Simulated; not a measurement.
Crystal: NaTiO2.

```
Ti Na O
1.0
     1.50659    0.86983    5.39905
    -1.50659    0.86983    5.39905
     0.00000   -1.73966    5.39905
Ti Na O
1 1 2
Direct
  0.50000 0.50000 0.50000
  0.00000 0.00000 0.00000
  0.23620 0.23620 0.23620
  0.76380 0.76380 0.76380
```

The cell comes from a database or a generator and needn't be the stable form of this composition.

Base run:

```yaml
Program: an electronic-structure code
Functional: PBEsol
Potentials_or_basis: all-electron LAPW, scalar-relativistic
Cutoff: 339 eV (chosen from the basis error)
Basis_error_allowed: 0.002 eV/atom
k_mesh: 10 × 10 × 10
Occupations: fermi-dirac, width 0.05 eV
Spin: no spin polarisation
```

Its results: band gap on the k mesh none (metal or under the smearing width); pressure -3.9 GPa; largest force 0.034 eV/Å.

The run is repeated on the same cell with these changes: hubbard terms from none to Ti d U = 4 eV. What comes out?

Band gap on the k mesh none (metal or under the smearing width); pressure -1.1 GPa; largest force 0.057 eV/Å.

Caveats: an odd number of electrons without spin polarisation forces a metal; a magnetic or distorted state may lie lower; the density of states is complete only up to the lowest level of the last band computed; semilocal functionals often make such compounds metallic where correlation or magnetic order opens a gap, which also shifts bond lengths (some runs); U is the effective U less J, on atomic orbitals that reach past the spheres (some runs); U without spin polarisation on a metal has little footing (some runs).

Of two timed runs behind this (inputs of 4 atoms), the shorter took 25 s of wall time and the longer 36 s, on 2 threads of Arm Neoverse V2. Launch command: `dft run input.yaml --threads 2 --pin off --max-ram 8192MiB --backend cpu --events-out ev --progress --plain --runs-dir out`. The hosts were shared, so the times are rough. The program was a development build.
